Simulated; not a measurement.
**Barrier of one jump, C in InP**

These are results of DFT PBEsol, scalar-relativistic, plane waves, PAW, not measurements. Run with 420 eV cutoff, 2×2×2 k-mesh, Gaussian smearing of 0.02 eV, no spin polarisation.

Host crystal, relaxed:

```
In P
1.0
     4.14869    0.00000    0.00000
    -2.07434    3.59287    0.00000
     0.00000    0.00000    6.81099
In P
2 2
Direct
  0.66667 0.33333 0.50022
  0.33333 0.66667 0.00022
  0.66667 0.33333 0.87478
  0.33333 0.66667 0.37478
```

In a supercell of 12 host sites, interstitial C hops to an equivalent place, moving 3.41 Å between the relaxed ends. Climbing-image nudged elastic band at fixed cell with images 0 (start) to 6 (end), the path measured over all atoms, converged to 0.05 eV/Å; the order of the saddle wasn't checked, and the small cell leaves errors of about a tenth of an eV.

Supercell rows in host cell vectors: 0 0 1; 1 2 0; -2 -1 0. C was set at (0.000, 0.000, 0.179) of the host cell.

At the relaxed start C has 1 P at 1.80 Å, 1 P at 1.81 Å, 1 P at 1.83 Å, 1 In at 2.99 Å, 2 In at 3.00 Å.

Question: How high is the barrier, and where does the atom pass?

Answer: 0.95 eV at image 3, where C has 1 P at 1.76 Å, 1 In at 2.15 Å, 1 P at 2.41 Å, 1 In at 2.45 Å.

Cost: 1 run of about 17 core-minutes, on AMD EPYC 9R45 (Zen 5) (shared hosts).